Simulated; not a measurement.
Trial inputs on ScBRh3

All trials start from this input:

```yaml
crystal:
  lattice:
    - [4.09667077, 0.0, 0.0]
    - [0.0, 4.09667077, 0.0]
    - [0.0, 0.0, 4.09667077]
  atoms:
    - { symbol: Sc, position: [0.0, 0.0, 0.0] }
    - { symbol: B, position: [0.5, 0.5, 0.5] }
    - { symbol: Rh, position: [0.0, 0.5, 0.5] }
    - { symbol: Rh, position: [0.5, 0.0, 0.5] }
    - { symbol: Rh, position: [0.5, 0.5, 0.0] }
basis:
  ecutwfc: 420
kpoints:
  mp_grid: { grid: [4, 4, 4] }
hamiltonian:
  xc: pbe
scf:
  occupations: { method: gaussian, width: 0.1 }
output:
  forces: true
  stress: true
  eigenvalues: true
```

Command:

```bash
dft run input.yaml --threads 1 --pin off --max-ram 1331MiB --backend cpu --events-out ev --progress --plain --runs-dir out
```

The run converges in 6 SCF iterations on 10 irreducible k-points: pressure 3.10 GPa, no gap.

The inputs are trials, many of them unsound on purpose. Their numbers show the effect of the settings and aren't properties of the material. Each trial's input is given as a difference from the reference's; energies are extrapolated to zero smearing where there is one, and pressure is positive in compression. Charged cells sit in a uniform background, and their pressures hang on that convention.

Question: Trial 1:

```diff
+total_charge: -1
 basis:
-  ecutwfc: 420
+  ecutwfc: 190
 hamiltonian:
+  hubbard: { sites: [{ species: Sc, l: d, u_eff: 0.83 }], projectors: atomic }
 scf:
-  occupations: { method: gaussian, width: 0.1 }
+  occupations: { method: tetrahedron }
+  convergence: { dr2_threshold: "1e-2 eV" }
```

What happens?

Answer: The run converges in 7 SCF iterations on 10 irreducible k-points: pressure 11.18 GPa (with the neutralising background of the charged cell) (unreliable at so low a cutoff), no gap. It warns that the printed bands weren't solved further after the SCF; that the cutoff lies under the recommended one, 420 eV for these potentials; that the count of filled bands differs between k-points; that the SCF threshold is loose for the forces; that the SCF threshold is loose for the stress; that forces and stress under tetrahedra may miss the energy's slope. Under a U the state reached may not be the lowest.

Question: Trial 2:

```diff
 crystal:
+  symmetry: { detect: false }
 kpoints:
-  mp_grid: { grid: [4, 4, 4] }
+  mp_grid: { grid: [1, 1, 1] }
```

How does this run end?

Answer: The run converges in 14 SCF iterations on 1 irreducible k-point: energy 1.86 eV per atom above the reference, pressure 20.46 GPa, no gap.

Question: Trial 3:

```diff
-basis:
-  ecutwfc: 420
+basis: {}
 hamiltonian:
-  xc: pbe
+  xc: revpbe
 scf:
+  mixing: { preconditioner: kerker }
+  max_iter: 52
```

What happens?

Answer: The run converges in 7 SCF iterations on 10 irreducible k-points: pressure 5.99 GPa, no gap.

Question: Trial 4:

```diff
 basis:
-  ecutwfc: 420
+  ecutwfc: "9 Ha"
 output:
-  forces: true
-  stress: true
+  forces: false
+  stress: false
```

What happens?

Answer: The run converges in 8 SCF iterations on 10 irreducible k-points: energy 1.19 eV per atom above the reference, no gap. It warns that the cutoff lies under the recommended one, 420 eV for these potentials.

Question: Trial 5:

```diff
 basis:
-  ecutwfc: 420
+  ecutwfc: "11 Ha"
 hamiltonian:
-  xc: pbe
+  xc: lda
 scf:
-  occupations: { method: gaussian, width: 0.1 }
+  occupations: { method: tetrahedron }
```

How does this run end?

Answer: The run converges in 7 SCF iterations on 10 irreducible k-points: pressure -9.63 GPa, no gap. It warns that the printed bands weren't solved further after the SCF; that the cutoff lies under the recommended one, 420 eV for these potentials; that forces and stress under tetrahedra may miss the energy's slope.

Question: Trial 6:

```diff
 kpoints:
-  mp_grid: { grid: [4, 4, 4] }
+  mp_grid: { grid: [4, 4, 4], shift: [0.26, 0.87, 0.34] }
 scf:
+  n_extra_bands: 2
```

How does this run end?

Answer: The run converges in 7 SCF iterations on 64 irreducible k-points: energy 2.33 meV per atom above the reference, pressure 3.15 GPa, no gap. It warns that the mesh lowers the symmetry.

Wall times with 5 atoms in the input: LDA single point, 3.3 s; PBE single point (4 runs), 3.1 to 17 s each; PBE+U single point, 4.4 s; revPBE single point, 5.3 s. They ran on one thread (processor not recorded). This isn't a like-for-like benchmark. The program was a development build.
